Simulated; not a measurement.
Density of states of Cs$_{2}$PtC$_{2}$

```
Cs Pt C
1.0
     5.63010    0.00000    0.00000
    -2.81505    4.87581    0.00000
     0.00000    0.00000    5.22940
Cs Pt C
2 1 2
Direct
  0.33333 0.66667 0.26830
  0.66667 0.33333 0.73170
  0.00000 0.00000 0.00000
  0.00000 0.00000 0.37950
  0.00000 0.00000 0.62050
```

The conventional cell has a = 5.630 Å, b = 5.630 Å, c = 5.229 Å, α = 90.00°, β = 90.00°, γ = 120.00°. Cs (atom 1) is surrounded by 6 C at 3.30 to 3.74 Å and 3 Pt at 3.54 Å. Around Pt (atom 3) lie 2 C at 1.98 Å. C (atom 4) is surrounded by 1 C at 1.26 Å.

The cell is COD entry 1526418, as deposited and not checked against the literature; nothing was relaxed.

Spin–orbit coupling is left out, though it moves levels of the heavy atoms by tenths of an eV or more.

Method: DFT, PBE, all-electron LAPW, scalar-relativistic.

Numerical set-up: a Γ-centred 7×7×7 k mesh, Fermi–Dirac smearing of 0.05 eV, basis error target 1 meV/atom, no spin polarisation.

States per eV and cell, averaged over 0.6 eV, from -9.9 to 5.5 eV, with energies (bin centres) from the valence-band top; empty bins are left out. The partial columns, the largest 5 alone, are projections on Löwdin-orthogonalised atomic shells (those that the program's projection atoms carry: the occupied ones and, for some elements, an empty d or f shell; other empty shells have no column), summed over atoms of an element. Weights on diffuse s and p shells depend on that basis and aren't pure angular character.

```
E (eV)  total  Cs 5p  Pt 5d  C 2p  Cs 6s  C 2s
  -9.7   1.31   1.18   0.01  0.06   0.01  0.02
  -9.1  11.74  11.08   0.07  0.29   0.11  0.08
  -8.5   6.94   6.69   0.06  0.11   0.02  0.04
  -7.9   1.07   0.20   0.27  0.29   0.00  0.23
  -7.3   1.02   0.12   0.27  0.34   0.00  0.20
  -6.7   0.92   0.04   0.26  0.40   0.01  0.12
  -6.1   0.32   0.01   0.11  0.16   0.00  0.01
  -4.9   0.62   0.01   0.01  0.30   0.00  0.27
  -4.3   0.82   0.01   0.09  0.44   0.01  0.24
  -3.7   3.82   0.12   1.43  2.16   0.03  0.04
  -3.1   3.68   0.08   0.77  2.41   0.08  0.27
  -2.5   1.83   0.02   0.63  0.92   0.04  0.16
  -1.9   4.30   0.10   2.32  0.80   0.22  0.01
  -1.3   8.55   0.12   7.14  0.51   0.09  0.01
  -0.7   1.58   0.01   0.84  0.66   0.02  0.00
  -0.1   1.47   0.01   0.82  0.59   0.02  0.00
   1.7   1.59   0.01   0.06  0.54   0.38  0.01
   2.3   4.34   0.04   0.14  0.67   1.45  0.03
   2.9   1.60   0.01   0.04  0.12   0.24  0.01
   3.5   1.96   0.01   0.03  0.12   0.35  0.02
   4.1   5.39   0.02   0.12  0.35   0.79  0.09
   4.7   5.04   0.01   0.14  0.51   0.52  0.08
   5.3   5.32   0.01   0.12  0.92   0.37  0.05
```

Question: Which of the resolved shells contributes most in the top eV of the valence band?

Answer: Pt 5d, with 54 % of all states there; C 2p follows with 41 %.

Question: Where is the centre of the filled Pt 5d states between -13 eV and the top of the filled states?

Answer: -2.17 eV from the valence-band top.

The run behind this (5 atoms in its input) took 12 min on 2 threads of Intel Xeon Platinum 8259CL (Skylake/Cascade Lake), with a peak memory of 2.4 GiB. The command was `dft run input.yaml --threads 2 --pin off --max-ram 6144MiB --backend cpu --events-out ev --progress --plain --runs-dir out`. The host was shared, and the program was a development build.
